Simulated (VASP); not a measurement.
# NiO: 2 changes to a working input (core levels, initial state)

NiO, Fm-3m (no. 225), 2 atoms in the cell. PBEsol, core levels, initial state; PAW potentials Ni, O (PBE set).

This input works:

INCAR:
```
  ALGO = Normal
  EDIFF = 1E-7
  ENCUT = 600
  GGA = PS
  ICORELEVEL = 1
  ISMEAR = 0
  ISPIN = 2
  KPAR = 2
  LASPH = True
  LCHARG = False
  LMAXMIX = 4
  LORBIT = 11
  LREAL = False
  LWAVE = False
  MAGMOM = 1 0
  NELM = 120
  PREC = Accurate
  SIGMA = 0.02
```

KPOINTS:
```
Automatic mesh
0
Gamma
  11 11 11
  0 0 0
```

POSCAR:
```
NiO
1.0
    0.0000000000      2.0859016414      2.0859016414
    2.0859016414      0.0000000000      2.0859016414
    2.0859016414      2.0859016414      0.0000000000
Ni O
1 1
Direct
    0.0000000000      0.0000000000      0.0000000000
    0.5000000000      0.5000000000      0.5000000000
```

Commands:
```
cat potpaw_PBE.64/Ni/POTCAR potpaw_PBE.64/O/POTCAR > POTCAR
mpirun -np 2 vasp_std > vasp.out
```

Change A:

```
- EDIFF = 1e-07
+ EDIFF = 0.01
```

Change B:

```
- ENCUT = 600
+ ENCUT = 120
```

How does each of the changed runs end?

## Answer

- A: The run ends normally, but its results are wrong: core level below the reference off by up to 0.087 eV. Threshold far too loose.
- B: The run ends normally, but its results are wrong: core level below the reference off by up to 26.496 eV. Cutoff far too low.

The working inputs serve as the yardstick here. Their own meshes and cutoffs needn't be converged.

Timing: 4 timed runs behind this (inputs of 2 atoms) took 3.4 s to 4.9 min of wall time each, on 2 MPI ranks of Intel Xeon 6975P-C (Granite Rapids). For example: PBEsol relaxation, 4.9 min. The hosts were shared, so the times are rough.
